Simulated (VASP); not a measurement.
The system is FePt3.

```
Fe Pt
1.0
     7.72800    0.00000    0.00000
     0.00000    3.86400    0.00000
     0.00000    0.00000    3.86400
Fe Pt
2 6
Direct
  0.00000 0.00000 0.00000
  0.50000 0.00000 0.00000
  0.00000 0.50000 0.50000
  0.50000 0.50000 0.50000
  0.25000 0.00000 0.50000
  0.75000 0.00000 0.50000
  0.25000 0.50000 0.00000
  0.75000 0.50000 0.00000
```

Base run:

| Property | Result |
| --- | --- |
| Program | VASP 6.6.1 |
| Functional | PBEsol |
| Potentials or basis | VASP PAW PBE potentials, release 64 (Fe, Pt) |
| Cutoff | 520 eV |
| k mesh | 3 × 6 × 6 |
| Occupations | fermi-dirac, width 0.05 eV |
| Spin | collinear spin, typed start |
| Starting moments | [5.6, -5.6, 0.0, 0.0, 0.0, 0.0, 0.0, 0.0] μB |

Its results: band gap on the k mesh none (metal or under the smearing width); pressure -2.2 GPa; net moment 0.00 μB per cell; site moments Fe +3.24, -3.24; Pt +0.14, -0.14, +0.00 μB.

Question: The run is repeated on the same cell with these changes: further incar settings from ALGO = Normal; EDIFF = 1e-07; NBANDS = 52; ISYM = 0 to ALGO = Fast; EDIFF = 1e-06; NBANDS = 52; moments at the start from [5.6, -5.6, 0.0, 0.0, 0.0, 0.0, 0.0, 0.0 to [4.0, 4.0, 0.0, 0.0, 0.0, 0.0, 0.0, 0.0]. What comes out?

Answer: Band gap on the k mesh none (metal or under the smearing width); pressure -1.0 GPa; net moment 8.97 μB per cell; site moments Fe +3.25; Pt +0.39 μB.

Caveats: the PAW data sets were made with another functional, which shifts forces and pressure a little.

Of two timed runs behind this (PBEsol single point; inputs of 8 atoms), the shorter needed 7.9 min of wall time and the longer 18 min, on one MPI rank of AMD EPYC 7R13 (Zen 3). Launch command: `mpirun -np 1 vasp_std > vasp.out`. The hosts were shared, so the times are rough.
